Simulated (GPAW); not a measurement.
Runs of GPAW 26.7.0 on SiTe2. It takes space group P-3m1 (No. 164, trigonal). The conventional cell has a = 3.800 Å, b = 3.800 Å, c = 7.079 Å, α = 90.00°, β = 90.00°, γ = 120.00°. Te (site symmetry 3m) is surrounded by 3 Si at 2.72 Å. Si (site symmetry -3m) is surrounded by 6 Te at 2.72 Å. The cell comes from a database or a generator and needn't be the stable form of this composition.

```csv
task,level,potentials or basis,cell,k mesh,gap on the mesh (eV),pressure (GPa),V0 of scaled cells (Å³/atom),B0 (GPa),largest force (eV/Å)
single point,PBEsol,"PAW data sets generated in the run's folder for this functional, pw",as given,8 × 8 × 4,none,-1.7,-,-,0.06
equation of state,PBEsol,"PAW data sets generated in the run's folder for this functional, pw",as given,8 × 8 × 4,-,-,(a),59,-
equation of state,LDA,"the program's PAW data sets (release 1.2.1) made for this functional, pw",as given,7 × 7 × 3,-,-,28.04,(b),-
single point,PBEsol,"PAW data sets generated in the run's folder for this functional, pw","atoms moved at random, drawn with an rms of 0.05 Å",8 × 8 × 4,none,-2.1,-,-,0.20
```

Alike in all rows: no spin polarisation; cutoff (eV) 600; smearing fermi-dirac 0.05 eV.

Q: Estimate the missing entries.

A: (a) 28.60; (b) 61.

Caveats: this functional lacks dispersion, which binds the layers, so the pressure and a relaxed spacing across them are unreliable (some runs); the cell was scaled at fixed shape and fractional positions, which overstates the stiffness of a crystal with free parameters, most of all of layers and chains (some runs).

A k mesh can miss the band edges, and the runs leave out spin-orbit coupling on Te.

A gap of «none» marks a metal or a gap under the smearing width.

Wall times with 3 atoms in the input: PBEsol single point (2 runs), 26 to 99 s each; LDA equation of state, 97 s; PBEsol equation of state, 2.8 min. They ran on one thread of Arm Neoverse V2. The times give a sense of scale, and aren't a controlled comparison. The hosts were shared, so the times are rough.
